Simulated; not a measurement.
Input file:

```yaml
crystal:
  lattice:
    - [9.0, 0.0, 0.0]
    - [0.0, 9.3, 0.0]
    - [0.0, 0.0, 6.8738311533]
  atoms:
    - { symbol: Cs, position: [0.5, 0.5, 0.0], spin: 0.5 }
    - { symbol: I, position: [0.5, 0.5, 0.5], spin: 0.5 }
basis:
  ecutwfc: 420
kpoints:
  mp_grid: { grid: [1, 1, 10] }
hamiltonian:
  xc: pbesol
scf:
  occupations: { method: gaussian, width: 0.05 }
output:
  forces: true
  stress: true
  eigenvalues: true
  populations: true
  write_density: true
  write_potential: true
  elf: true
  volumetric_format: npy
magnetization:
  spin_polarized: true
relax:
  adjacent_minimum: "off"
  f_tol: 0.01
  max_steps: 45
  cell: { fix: [a, b, alpha, beta, gamma], stress_tol: 0.03 }
```

Launched with
```bash
dft run input.yaml --threads 2 --pin off --max-ram 5120MiB --backend cpu --events-out ev --progress --plain --runs-dir out
```

The calculation used DFT PBEsol, scalar-relativistic, plane waves, PAW.

Part of what the program printed, abridged:

```
Pseudopotentials: kind: paw
Pseudopotential: Cs, paw, valence charge 9, recommended cutoff 420 eV (normal)
Pseudopotential: I, paw, valence charge 17, recommended cutoff 420 eV (normal)
Functional definition: PBEsol
Crystal: 2 atoms, lattice volume = 575.340 Å³
Basis set: ecut = 420 eV, 11227 PW (Γ), exchange–correlation on 128×128×96 points (8 copies of the dense FFT grid, shifted against one another)
Bands: 18, of which v1, the nominal top of the filled ones, is band 13 counted from 1 (12 counted from 0)
Symmetry: 8 space group operations
Space group: Pmmm (ITA 47), of the structure as read, at distance tolerance 8.3e-5 Å
Magnetic group: BNS 47.249 (UNI 347), of the structure as read, at distance tolerance 8.3e-5 Å
k-points: 6 of 10
Initial density: superposition of atomic densities (neutral atoms: chi_scale 0, normalization atom)
Starting moments: Σ|m| = 1 μB on 2 of 2 sites
Initial wavefunctions: pseudopotential atomic-orbital guess
Functional: x = pbesol(κ = 0.804, μ = 0.12345679), c = pbesol(β = 0.046)
SCF iter   1: F=—  HF=-13020.951007 eV  |F-HF|=—  |Δ(HF+E_count)|=         —  Δρ=8.35e-3 (↑6.29e-3 ↓8.35e-3) dr2=1.75e0  dr2_m=2.15e-1  M=0.000 μB ∫|m|=0.036 μB  β_m=0.30  ethr=3.10e-3  ⟨swp⟩=10.2  Hψ=1356  notcnv=0
spin=Collinear: Resta preconditioning applied to the charge; magnetization (m = ρ↑ − ρ↓) channel mixes plain (no charge-response kernel on spin).
SCF iter   2: F=—  HF=-13020.443098 eV  |F-HF|=—  |Δ(HF+E_count)|=   5.08e-1  Δρ=5.13e-3 (↑4.64e-3 ↓5.13e-3) dr2=5.45e-1  dr2_m=1.05e-1  M=0.000 μB ∫|m|=0.029 μB  β_m=0.30  ethr=3.10e-3  ⟨swp⟩=3.0  Hψ=431  notcnv=0  defer=12
SCF iter   3: F=—  HF=-13020.273760 eV  |F-HF|=—  |Δ(HF+E_count)|=   1.69e-1  Δρ=3.65e-3 (↑3.65e-3 ↓3.06e-3) dr2=5.30e-2  dr2_m=5.28e-2  M=0.000 μB ∫|m|=0.021 μB  β_m=0.30  ethr=2.10e-3  ⟨swp⟩=3.2  Hψ=451  notcnv=0  defer=12
SCF iter   4: F=—  HF=-13020.288535 eV  |F-HF|=—  |Δ(HF+E_count)|=   1.48e-2  Δρ=2.49e-3 (↑1.99e-3 ↓2.49e-3) dr2=7.36e-3  dr2_m=2.61e-2  M=0.000 μB ∫|m|=0.016 μB  β_m=0.30  ethr=2.04e-4  ⟨swp⟩=3.4  Hψ=552  notcnv=0  defer=12
SCF iter   5: F=—  HF=-13020.292355 eV  |F-HF|=—  |Δ(HF+E_count)|=   3.82e-3  Δρ=1.64e-3 (↑1.51e-3 ↓1.64e-3) dr2=9.35e-4  dr2_m=1.29e-2  M=0.000 μB ∫|m|=0.012 μB  β_m=0.30  ethr=2.83e-5  ⟨swp⟩=4.0  Hψ=384  notcnv=0  defer=12
SCF iter   6: F=—  HF=-13020.294170 eV  |F-HF|=—  |Δ(HF+E_count)|=   1.82e-3  Δρ=1.11e-3 (↑1.10e-3 ↓1.11e-3) dr2=3.12e-5  dr2_m=6.39e-3  M=0.000 μB ∫|m|=0.009 μB  β_m=0.30  ethr=3.60e-6  ⟨swp⟩=2.9  Hψ=385  notcnv=0  defer=12
Mixer restart at iter 6: flushing history
spin-set hold released at iteration 6 (site moments contracting): the magnetisation degrees of freedom join the quasi-Newton model from the next iteration; the mixer history was flushed
SCF iter   7: F=—  HF=-13020.295144 eV  |F-HF|=—  |Δ(HF+E_count)|=   9.74e-4  Δρ=7.76e-4 (↑7.75e-4 ↓7.76e-4) dr2=8.09e-6  dr2_m=3.17e-3  M=0.000 μB ∫|m|=0.007 μB  β_m=0.65  ethr=1.20e-7  ⟨swp⟩=2.5  Hψ=325  notcnv=0  defer=12
SCF iter   8: F=—  HF=-13020.296086 eV  |F-HF|=—  |Δ(HF+E_count)|=   9.42e-4  Δρ=1.26e-5 (↑7.43e-6 ↓1.26e-5) dr2=1.36e-6  dr2_m=4.41e-7  M=0.000 μB ∫|m|=0.001 μB  β_m=0.60  ethr=3.11e-8  ⟨swp⟩=3.0  Hψ=400  notcnv=0  defer=12
SCF iter   9: F=—  HF=-13020.296103 eV  |F-HF|=—  |Δ(HF+E_count)|=   1.62e-5  Δρ=5.46e-6 (↑5.46e-6 ↓4.46e-6) dr2=5.72e-8  dr2_m=1.24e-7  M=0.000 μB ∫|m|=0.000 μB  β_m=0.63  ethr=3.85e-10  ⟨swp⟩=16.7  Hψ=2159  notcnv=0
SCF iter  10: F=—  HF=-13020.296103 eV  |F-HF|=—  |Δ(HF+E_count)|=   2.12e-7  Δρ=2.46e-6 (↑2.46e-6 ↓2.43e-6) dr2=1.45e-9  dr2_m=3.13e-8  M=0.000 μB ∫|m|=0.000 μB  β_m=0.82  ethr=2.20e-10  ⟨swp⟩=9.3  Hψ=1401  notcnv=0
SCF iter  11: F=—  HF=-13020.296103 eV  |F-HF|=—  |Δ(HF+E_count)|=   5.01e-8  Δρ=1.42e-6 (↑1.32e-6 ↓1.42e-6) dr2=7.10e-10  dr2_m=9.69e-9  M=0.000 μB ∫|m|=0.000 μB  β_m=0.83  ethr=5.56e-12  ⟨swp⟩=8.6  Hψ=1259  notcnv=0
SCF iter  12: F=—  HF=-13020.296103 eV  |F-HF|=—  |Δ(HF+E_count)|=   2.23e-8  Δρ=4.00e-7 (↑3.89e-7 ↓4.00e-7) dr2=5.56e-11  dr2_m=8.12e-10  M=0.000 μB ∫|m|=0.000 μB  β_m=0.83  ethr=2.73e-12  ⟨swp⟩=7.4  Hψ=1051  notcnv=0
SCF iter  13: F=-13020.296103 eV  HF=-13020.296103 eV  |F-HF|=4.18e-11  |Δ(HF+E_count)|=   2.01e-9  Δρ=5.93e-8 (↑5.56e-8 ↓5.93e-8) dr2=1.40e-12  dr2_m=1.72e-11  M=0.000 μB ∫|m|=0.000 μB  ethr=1.00e-12  ⟨swp⟩=7.2  Hψ=992  notcnv=0
WARN: the starting moments were not kept: the SCF closed with an absolute magnetisation of 4.4e-6 μB, where they sum to 1 μB in size (2 sites). That is at most 0.1 of that sum. Measured as dr2_m measures the in/out step, that magnetisation stands 1.2e-12 eV from none, at or under the dr2_threshold of 1.0e-7 eV: it is no larger than a step whose dr2_m would equal this threshold. The system may hold no moment; this SCF shows only that its start led to no more than that. To try another start: raise the starting moments (crystal.atoms[].spin, magnetization.per_species, magnetization.initial_magnetization, or on a non-collinear deck that types none of these the spinor_matrix: blocks that start it ...
SCF 1 converged in 13 iterations: F = -13020.296103 eV  dr2 = 1.40e-12
relax step   1: F+E_penalty+E_count = -13020.29610286 eV  Δ(F+E_penalty+E_count) = +0.000e0 eV  max|allowed force component| = 1.578e-29 eV/Å  Δτ_max = 0.0000 Å  P = +0.128 GPa  Ω = 575.340 Å³  fix = [a, b, alpha, beta, gamma]  reactions: a +0.020, b +0.015 GPa (13 SCF iters, dr2 threshold 1.00e-7 eV, accepted)
Crystal: 2 atoms, lattice volume = 580.027 Å³
Basis set: ecut = 420 eV, 11335 PW (Γ), exchange–correlation on 128×128×96 points (8 copies of the dense FFT grid, shifted against one another)
Initial density: handed on by an earlier stage of this run
Starting moments: Σ|m| = 1 μB on 2 of 2 sites; this step starts from the density that it was given
Initial wavefunctions: those handed on with the density
SCF iter   1: F=—  HF=-13020.304301 eV  |F-HF|=—  |Δ(HF+E_count)|=         —  Δρ=8.42e-5 (↑5.11e-5 ↓8.42e-5) dr2=1.78e-4  dr2_m=1.15e-5  M=0.000 μB ∫|m|=0.001 μB  β_m=0.30  ethr=1.33e-6  ⟨swp⟩=3.5  Hψ=1586  notcnv=0
spin=Collinear: Resta preconditioning applied to the charge; magnetization (m = ρ↑ − ρ↓) channel mixes plain (no charge-response kernel on spin).
SCF iter   2: F=—  HF=-13020.304312 eV  |F-HF|=—  |Δ(HF+E_count)|=   1.16e-5  Δρ=5.52e-5 (↑3.40e-5 ↓5.52e-5) dr2=7.21e-5  dr2_m=5.74e-6  M=0.000 μB ∫|m|=0.001 μB  β_m=0.56  ethr=6.83e-7  ⟨swp⟩=1.0  Hψ=216  notcnv=0
SCF iter   3: F=—  HF=-13020.304311 eV  |F-HF|=—  |Δ(HF+E_count)|=   1.80e-6  Δρ=8.58e-6 (↑8.58e-6 ↓7.11e-6) dr2=9.22e-7  dr2_m=1.17e-7  M=0.000 μB ∫|m|=0.000 μB  β_m=0.70  ethr=2.77e-7  ⟨swp⟩=2.0  Hψ=300  notcnv=0
SCF iter   4: F=-13020.304308 eV  HF=-13020.304308 eV  |F-HF|=1.17e-8  |Δ(HF+E_count)|=   2.46e-6  Δρ=1.82e-6 (↑1.82e-6 ↓1.67e-6) dr2=8.24e-8  dr2_m=6.42e-9  M=0.000 μB ∫|m|=0.000 μB  β_m=0.68  ethr=7.69e-10  ⟨swp⟩=13.9  Hψ=1773  notcnv=0
SCF iter   5: F=-13020.304308 eV  HF=-13020.304308 eV  |F-HF|=4.59e-9  |Δ(HF+E_count)|=   2.10e-8  Δρ=4.43e-7 (↑4.11e-7 ↓4.43e-7) dr2=5.10e-9  dr2_m=1.83e-10  M=0.000 μB ∫|m|=0.000 μB  β_m=0.73  ethr=3.17e-10  ⟨swp⟩=6.7  Hψ=1381  notcnv=0
SCF iter   6: F=-13020.304308 eV  HF=-13020.304308 eV  |F-HF|=2.47e-10  |Δ(HF+E_count)|=   2.76e-9  Δρ=1.11e-7 (↑1.11e-7 ↓1.10e-7) dr2=2.15e-10  dr2_m=2.26e-11  M=0.000 μB ∫|m|=0.000 μB  ethr=1.96e-11  ⟨swp⟩=6.2  Hψ=1238  notcnv=0
the starting moments were not kept: the SCF closed with an absolute magnetisation of 2.4e-6 μB, where they sum to 1 μB in size (2 sites). That is at most 0.1 of that sum. Measured as dr2_m measures the in/out step, that magnetisation stands 4.3e-13 eV from none, at or under the dr2_threshold of 2.0e-7 eV: it is no larger than a step whose dr2_m would equal this threshold.
SCF 2 converged in 6 iterations: F = -13020.304308 eV  dr2 = 2.15e-10
relax step   2: F+E_penalty+E_count = -13020.30430822 eV  Δ(F+E_penalty+E_count) = -8.205e-3 eV  max|allowed force component| = 0.000e0 eV/Å  Δτ_max = 0.0000 Å  P = +0.084 GPa  Ω = 580.027 Å³  energy of the carried Pulay correction = -4.250e-5 eV  fix = [a, b, alpha, beta, gamma]  reactions: a +0.020, b +0.015 GPa (6 SCF iters, dr2 threshold 2.00e-7 eV, accepted)
Crystal: 2 atoms, lattice volume = 587.822 Å³
Basis set: ecut = 420 eV, 11507 PW (Γ), exchange–correlation on 128×128×96 points (8 copies of the dense FFT grid, shifted against one another)
SCF iter   1: F=—  HF=-13020.310054 eV  |F-HF|=—  |Δ(HF+E_count)|=         —  Δρ=1.34e-4 (↑8.25e-5 ↓1.34e-4) dr2=4.53e-4  dr2_m=3.11e-5  M=0.000 μB ∫|m|=0.001 μB  β_m=0.30  ethr=1.50e-6  ⟨swp⟩=3.0  Hψ=1636  notcnv=0
spin=Collinear: Resta preconditioning applied to the charge; magnetization (m = ρ↑ − ρ↓) channel mixes plain (no charge-response kernel on spin).
SCF iter   2: F=—  HF=-13020.309985 eV  |F-HF|=—  |Δ(HF+E_count)|=   6.86e-5  Δρ=8.86e-5 (↑5.52e-5 ↓8.86e-5) dr2=1.87e-4  dr2_m=1.55e-5  M=0.000 μB ∫|m|=0.001 μB  β_m=0.57  ethr=1.50e-6  ⟨swp⟩=1.0  Hψ=216  notcnv=0
SCF iter   3: F=—  HF=-13020.309983 eV  |F-HF|=—  |Δ(HF+E_count)|=   2.53e-6  Δρ=1.38e-5 (↑1.38e-5 ↓1.09e-5) dr2=2.33e-6  dr2_m=2.80e-7  M=0.000 μB ∫|m|=0.000 μB  β_m=0.73  ethr=7.19e-7  ⟨swp⟩=2.0  Hψ=314  notcnv=0
SCF iter   4: F=—  HF=-13020.310015 eV  |F-HF|=—  |Δ(HF+E_count)|=   3.27e-5  Δρ=2.72e-6 (↑2.64e-6 ↓2.72e-6) dr2=2.09e-7  dr2_m=1.23e-8  M=0.000 μB ∫|m|=0.000 μB  β_m=0.69  ethr=8.98e-9  ⟨swp⟩=2.0  Hψ=372  notcnv=0
SCF iter   5: F=-13020.310015 eV  HF=-13020.310015 eV  |F-HF|=1.05e-8  |Δ(HF+E_count)|=   7.34e-9  Δρ=7.08e-7 (↑6.99e-7 ↓7.08e-7) dr2=1.39e-8  dr2_m=3.43e-10  M=0.000 μB ∫|m|=0.000 μB  β_m=0.71  ethr=4.55e-10  ⟨swp⟩=13.2  Hψ=1658  notcnv=0
SCF iter   6: F=-13020.310015 eV  HF=-13020.310015 eV  |F-HF|=1.14e-9  |Δ(HF+E_count)|=   5.15e-9  Δρ=2.03e-7 (↑2.03e-7 ↓1.89e-7) dr2=4.59e-10  dr2_m=6.49e-11  M=0.000 μB ∫|m|=0.000 μB  β_m=0.75  ethr=5.36e-11  ⟨swp⟩=6.9  Hψ=1324  notcnv=0
SCF iter   7: F=-13020.310015 eV  HF=-13020.310015 eV  |F-HF|=5.46e-12  |Δ(HF+E_count)|=  9.30e-10  Δρ=3.64e-8 (↑3.64e-8 ↓3.23e-8) dr2=5.83e-12  dr2_m=2.73e-12  M=0.000 μB ∫|m|=0.000 μB  ethr=1.77e-12  ⟨swp⟩=5.0  Hψ=1085  notcnv=0
the starting moments were not kept: the SCF closed with an absolute magnetisation of 9.2e-7 μB, where they sum to 1 μB in size (2 sites). That is at most 0.1 of that sum. Measured as dr2_m measures the in/out step, that magnetisation stands 5.8e-14 eV from none, at or under the dr2_threshold of 1.2e-7 eV: it is no larger than a step whose dr2_m would equal this threshold.
SCF 3 converged in 7 iterations: F = -13020.310015 eV  dr2 = 5.83e-12
relax step   3: F+E_penalty+E_count = -13020.31001538 eV  Δ(F+E_penalty+E_count) = -5.707e-3 eV  max|allowed force component| = 3.155e-30 eV/Å  Δτ_max = 0.0000 Å  P = +0.021 GPa  Ω = 587.822 Å³  energy of the carried Pulay correction = -1.124e-4 eV  fix = [a, b, alpha, beta, gamma]  reactions: a +0.021, b +0.016 GPa (7 SCF iters, dr2 threshold 1.18e-7 eV, accepted)
Initial wavefunctions: pseudopotential atomic-orbital guess (no wavefunctions were taken with the density)
SCF iter   1: F=—  HF=-13020.299621 eV  |F-HF|=—  |Δ(HF+E_count)|=         —  Δρ=7.25e-5 (↑7.25e-5 ↓7.25e-5) dr2=3.33e-6  dr2_m=2.70e-12  M=0.000 μB ∫|m|=0.000 μB  β_m=0.30  ethr=5.37e-7  ⟨swp⟩=4.7  Hψ=2112  notcnv=0
spin=Collinear: Resta preconditioning applied to the charge; magnetization (m = ρ↑ − ρ↓) channel mixes plain (no charge-response kernel on spin).
SCF iter   2: F=—  HF=-13020.303841 eV  |F-HF|=—  |Δ(HF+E_count)|=   4.22e-3  Δρ=5.07e-5 (↑5.07e-5 ↓5.07e-5) dr2=1.31e-6  dr2_m=1.45e-12  M=0.000 μB ∫|m|=0.000 μB  β_m=0.49  ethr=1.28e-8  ⟨swp⟩=2.0  Hψ=318  notcnv=0
SCF iter   3: F=—  HF=-13020.308938 eV  |F-HF|=—  |Δ(HF+E_count)|=   5.10e-3  Δρ=1.67e-5 (↑1.67e-5 ↓1.67e-5) dr2=1.97e-7  dr2_m=9.96e-13  M=0.000 μB ∫|m|=0.000 μB  β_m=0.60  ethr=5.03e-9  ⟨swp⟩=3.0  Hψ=395  notcnv=0
SCF iter   4: F=—  HF=-13020.310062 eV  |F-HF|=—  |Δ(HF+E_count)|=   1.12e-3  Δρ=1.77e-6 (↑1.77e-6 ↓1.77e-6) dr2=4.70e-8  dr2_m=3.33e-13  M=0.000 μB ∫|m|=0.000 μB  β_m=0.66  ethr=7.56e-10  ⟨swp⟩=2.7  Hψ=342  notcnv=0
SCF iter   5: F=—  HF=-13020.310083 eV  |F-HF|=—  |Δ(HF+E_count)|=   2.14e-5  Δρ=4.03e-7 (↑4.02e-7 ↓4.03e-7) dr2=7.03e-9  dr2_m=2.18e-14  M=0.000 μB ∫|m|=0.000 μB  β_m=0.74  ethr=1.81e-10  ⟨swp⟩=2.0  Hψ=294  notcnv=0
SCF iter   6: F=—  HF=-13020.310084 eV  |F-HF|=—  |Δ(HF+E_count)|=   7.06e-7  Δρ=5.71e-8 (↑5.71e-8 ↓5.70e-8) dr2=2.15e-10  dr2_m=1.16e-15  M=0.000 μB ∫|m|=0.000 μB  β_m=0.87  ethr=2.70e-11  ⟨swp⟩=2.0  Hψ=300  notcnv=0
SCF iter   7: F=—  HF=-13020.310125 eV  |F-HF|=—  |Δ(HF+E_count)|=   4.13e-5  Δρ=3.69e-7 (↑3.69e-7 ↓3.69e-7) dr2=2.14e-9  dr2_m=8.77e-16  M=0.000 μB ∫|m|=0.000 μB  β_m=0.87  ethr=1.00e-12  ⟨swp⟩=4.7  Hψ=516  notcnv=0
SCF iter   8: F=—  HF=-13020.310125 eV  |F-HF|=—  |Δ(HF+E_count)|=  6.28e-10  Δρ=3.53e-7 (↑3.53e-7 ↓3.53e-7) dr2=2.00e-9  dr2_m=1.34e-15  M=0.000 μB ∫|m|=0.000 μB  β_m=0.78  ethr=1.00e-12  ⟨swp⟩=1.0  Hψ=216  notcnv=0
SCF iter   9: F=—  HF=-13020.310125 eV  |F-HF|=—  |Δ(HF+E_count)|=   1.90e-9  Δρ=3.05e-7 (↑3.05e-7 ↓3.05e-7) dr2=1.34e-9  dr2_m=4.28e-15  M=0.000 μB ∫|m|=0.000 μB  β_m=0.89  ethr=1.00e-12  ⟨swp⟩=2.0  Hψ=300  notcnv=0
SCF iter  10: F=—  HF=-13020.310125 eV  |F-HF|=—  |Δ(HF+E_count)|=   4.46e-9  Δρ=1.61e-7 (↑1.61e-7 ↓1.61e-7) dr2=3.41e-10  dr2_m=1.36e-14  M=0.000 μB ∫|m|=0.000 μB  β_m=0.95  ethr=1.00e-12  ⟨swp⟩=2.0  Hψ=312  notcnv=0
SCF iter  11: F=—  HF=-13020.310125 eV  |F-HF|=—  |Δ(HF+E_count)|=  4.57e-10  Δρ=1.61e-7 (↑1.61e-7 ↓1.61e-7) dr2=4.00e-10  dr2_m=3.39e-15  M=0.000 μB ∫|m|=0.000 μB  β_m=0.97  ethr=1.00e-12  ⟨swp⟩=3.0  Hψ=424  notcnv=0
SCF iter  12: F=—  HF=-13020.310125 eV  |F-HF|=—  |Δ(HF+E_count)|=   1.14e-9  Δρ=7.93e-8 (↑7.93e-8 ↓7.93e-8) dr2=1.25e-10  dr2_m=3.90e-16  M=0.000 μB ∫|m|=0.000 μB  β_m=0.99  ethr=1.00e-12  ⟨swp⟩=2.0  Hψ=264  notcnv=0
SCF iter  13: F=-13020.310125 eV  HF=-13020.310125 eV  |F-HF|=3.64e-12  |Δ(HF+E_count)|=  3.40e-10  Δρ=1.67e-8 (↑1.67e-8 ↓1.67e-8) dr2=4.23e-12  dr2_m=2.74e-16  M=0.000 μB ∫|m|=0.000 μB  ethr=1.00e-12  ⟨swp⟩=5.8  Hψ=1116  notcnv=0
the starting moments were not kept: the SCF closed with an absolute magnetisation of 2.8e-9 μB, where they sum to 1 μB in size (2 sites). That is at most 0.1 of that sum. Measured as dr2_m measures the in/out step, that magnetisation stands 5.9e-19 eV from none, at or under the dr2_threshold of 7.2e-12 eV: it is no larger than a step whose dr2_m would equal this threshold.
SCF 4 converged in 13 iterations: F = -13020.310125 eV  dr2 = 4.23e-12
WARN: The output density's exchange-correlation potential varies sharply where the density is thin. Do not read a vacuum level from v_tot or v_xc, or from such a field of the output density. On a cell that repeats whose density bears no net charge and no dipole along the vacuum's axis use v_es (v_loc + v_h of the components); under efield.dipole_correction with no amplitude use v_es + v_field, which holds any external_charges[].barrier, or the levels of the report's work_function block, which leave it out; under a non-zero efield.amplitude the vacuum is tilted and has no level; on a cell that repeats and bears such a dipole with no correction it is tilted too, and efield.dipole_correction wi ...
SCF converged after 13 iterations
Magnetization: 0.0000 μB (13.0000 up, 13.0000 down)
Absolute magnetization: 0.0000 μB (∫|ρ↑−ρ↓|, with the PAW one-centre terms)
Spin contamination: 0.0000 ħ² per cell (⟨S²⟩ above its minimum at these occupations)
Per-site moments (μB) at R_I (Å): [(0.0, 1.44848584), (0.0, 1.44848584)]
Free energy (F): -13020.310125 eV
Harris-Foulkes:  -13020.310125 eV  (|F-HF|=3.64e-12)
Internal energy: -13020.310125 eV  (E = F + TS)
E sigma→0 (E₀):  -13020.310125 eV
Fermi energy:    -1.688473 eV
--- Per-component energies (eV) ---
  E_band       = -626.870507
  E_kinetic    = 331.886610
  E_local      = -4862.476570  (includes V_loc(G=0)·N_el)
  E_nonlocal   = -57.016954
  E_hartree    = 2327.656974
  E_xc         = -299.766261
  E_vxc        = -254.341387  (∫ρ·V_xc dr)
  E_paw        = -9720.914315  (= ΣΔE_a)
  E_vpaw       = -440.236282  (= ΣTr[D̂ρ^β])
  E_aug_tail   = 0.000011  (compensation charges beyond the density's cutoff)
  E_ewald      = -740.235924
  E_core_change = 0.556302  (= ΣΔE_core)
  E_smearing   =  0.000000  (= −TS)
--- Forces (eV/Å), atoms counted from 1 ---
  atom   1  Cs     0.00000000     0.00000000     0.00000000
  atom   2  I      0.00000000     0.00000000     0.00000000
--- Stress (GPa, compression-positive) ---
        0.020949       0.000000       0.000000
        0.000000       0.015676       0.000000
        0.000000       0.000000       0.024685
  P = ⅓ Tr σ = 0.0204 GPa (0.204 kbar)
--- Band table (eV; the first three rows and the last of 12) ---
  k-point 0 ↑: bands = ["-45.9324", "-45.9226", "-45.9222", "-45.9033", "-45.9033", "-24.6555", "-13.6295", "-11.5167", "-11.5165", "-11.4478", "-3.6062", "-3.6046", "-3.4719", "0.0950", "1.4574", "1.7784", "1.7861", "1.8914"]
  k-point 1 ↑: bands = ["-45.9324", "-45.9226", "-45.9222", "-45.9033", "-45.9033", "-24.6555", "-13.6454", "-11.5165", "-11.5163", "-11.4137", "-3.6132", "-3.6116", "-3.5627", "0.1313", "1.4790", "1.8260", "1.8361", "1.9059"]
  k-point 2 ↑: bands = ["-45.9324", "-45.9226", "-45.9222", "-45.9033", "-45.9033", "-24.6554", "-13.6853", "-11.5160", "-11.5157", "-11.3252", "-3.7871", "-3.6311", "-3.6295", "0.2292", "1.5409", "1.9459", "1.9550", "1.9739"]
  k-point 5 ↓: bands = ["-45.9324", "-45.9226", "-45.9222", "-45.9033", "-45.9033", "-24.6551", "-13.7799", "-11.5146", "-11.5144", "-11.0955", "-4.3124", "-3.6766", "-3.6751", "0.5910", "1.3651", "1.7697", "2.0709", "2.3045"]
--- Relaxed structure (3 steps of the walk, 3 accepted, 1 SCFs on fresh bases) ---
  F+E_penalty+E_count = -13020.31012523 eV   max|allowed force component| = 1.262e-29 eV/Å   (the final SCF, on the basis selected at the relaxed cell)
  cell:  # Å, volume = 587.8219 Å³
    - [9.0, 0.0, 0.0]
    - [0.0, 9.3, 0.0]
    - [0.0, 0.0, 7.02296168]
  atoms:
    - { symbol: Cs, position: [0.5, 0.5, 0.0] }
    - { symbol: I, position: [0.5, 0.5, 0.49999999] }
--- Löwdin populations: 2 sites ---
  site symbol q [e]    m [muB]
     0     Cs      8.1070     0.0000
     1      I     17.8131     0.0000
  spilling = 0.003074 (of n_electrons = 26.000000)
```

The relaxation met its thresholds.

Time: 51 s on 2 threads of Intel(R) Xeon(R) Platinum 8259CL CPU @ 2.50GHz (Skylake/Cascade Lake), on a shared host, peak memory 0.85 GiB.

Spin-orbit coupling is left out, which matters for the bands of heavy elements.